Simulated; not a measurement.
# Ca$_{3}$BiN, one cell by several methods

```
Ca Bi N
1.0
     4.90035    0.00000    0.00000
     0.00000    4.90035    0.00000
     0.00000    0.00000    4.90035
Ca Bi N
3 1 1
Direct
  0.50000 0.00000 0.50000
  0.00000 0.50000 0.50000
  0.50000 0.50000 0.00000
  0.00000 0.00000 0.00000
  0.50000 0.50000 0.50000
```

Atom numbers follow the list: Ca1, Ca2, Ca3, Bi4, N5.

The conventional cell has a = 4.900 Å, b = 4.900 Å, c = 4.900 Å, α = 90.00°, β = 90.00°, γ = 90.00°. Around Ca (atom 1) lie 2 N at 2.45 Å. Around Bi (atom 4) lie 12 Ca at 3.47 Å. Around N (atom 5) lie 6 Ca at 2.45 Å.

The cell is the one relaxed in the Materials Project (mp-31149), not relaxed further here; entries there can be hypothetical.

No spin–orbit coupling, which matters for the heavy atoms here.

All numbers are computed: DFT, PBEsol, PAW with the program's default frozen-core files, scalar-relativistic; DFT, PBEsol, all-electron PAW with datasets made for the crystal, scalar-relativistic; DFT, PBEsol, all-electron LAPW, scalar-relativistic.

For PAW: a Γ-centred 5×5×5 k mesh, Fermi–Dirac smearing of 0.01 eV, cutoff 420 eV, no spin polarisation; the PAW files were made with PBE, and the program remakes their frozen cores for this functional. The crystal-made all-electron datasets (AE datasets) take a cutoff of 260 eV at this cell. LAPW targets a basis error of 1 meV/atom. The runs share mesh, smearing and spin set-up. Plane-wave (PAW) pressures include the program's estimate of the Pulay term.

Stress and pressure are positive in compression.

Spin–orbit coupling is left out, which moves gradients at and beside heavy atoms by some per cent and at worst by a factor of two.

Levels count from the top of the valence band.

```csv
quantity,PAW,AE datasets,LAPW
pressure (GPa),-1.88,-1.89,-1.88
band gap (eV),0.363,0.365,0.365
highest filled level at R (eV),-2.083,-2.082,-2.082
lowest empty level at R (eV),1.981,1.981,1.981
highest filled level at X (eV),-1.246,-1.248,-1.247
lowest empty level at X (eV),1.399,1.402,1.402
field gradient Vzz at Ca1 (10²¹ V/m²),-8.62,-8.63,–
```

PAW's pressure differs from the LAPW value by about 0.01 GPa or less. Datasets made for the crystal and LAPW share parts of one code, so their agreement isn't an independent check.

Cost: 3 timed runs behind this (inputs of 5 atoms) needed 9.6 to 19 s of wall time each, on 2 threads of Intel Xeon 6975P-C (Granite Rapids). Launch command: `dft run input.yaml --threads 2 --pin off --max-ram 6144MiB --backend cpu --events-out ev --progress --plain --runs-dir out`. The hosts were shared with other jobs. The program was a development build.
